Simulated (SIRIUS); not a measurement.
The system is Mg2Ge.

```
Ge Mg
1.0
     0.00000    3.18900    3.18900
     3.18900    0.00000    3.18900
     3.18900    3.18900    0.00000
Ge Mg
1 2
Direct
  0.00000 0.00000 0.00000
  0.75000 0.75000 0.75000
  0.25000 0.25000 0.25000
```

```yaml
Program: SIRIUS 7.12.0
Task: single point
Functional: PBE
Potentials_or_basis: all-electron FP-LAPW
Cutoff: 167 eV
Basis: apw+lo standard
k_mesh: 7 × 7 × 7
Occupations: fermi-dirac, width 0.05 eV
Spin: no spin polarisation
```

On this cell: largest force zero by symmetry; band gap on the k mesh 0.28 eV, indirect (least direct gap 1.06 eV).

The same run follows on a disturbed copy (atoms moved at random):

```
CELL_PARAMETERS angstrom
0.00000 3.18900 3.18900
3.18900 0.00000 3.18900
3.18900 3.18900 0.00000
ATOMIC_POSITIONS crystal
Ge 0.99220 0.99901 0.00850
Mg 0.74735 0.75578 0.74387
Mg 0.24822 0.25064 0.25047
```

Question: What changes?

Answer: The energy moves by +2.0 meV/atom; largest force 0.223 eV/Å; band gap on the k mesh 0.26 eV, indirect (least direct gap 1.04 eV).

Forces in eV/Å, atoms in the order of the input:
```
Ge  -0.122 -0.095  0.161
Mg   0.080  0.122 -0.123
Mg   0.042 -0.027 -0.037
```

Caveats: an odd mesh through Γ misses points on the zone boundary, where band edges often lie.

Timing: of two timed runs behind this (PBE single point; inputs of 3 atoms), the shorter took 74 s of wall time and the longer 6.6 min, on one thread of Arm Neoverse V1. The hosts were shared with other jobs.
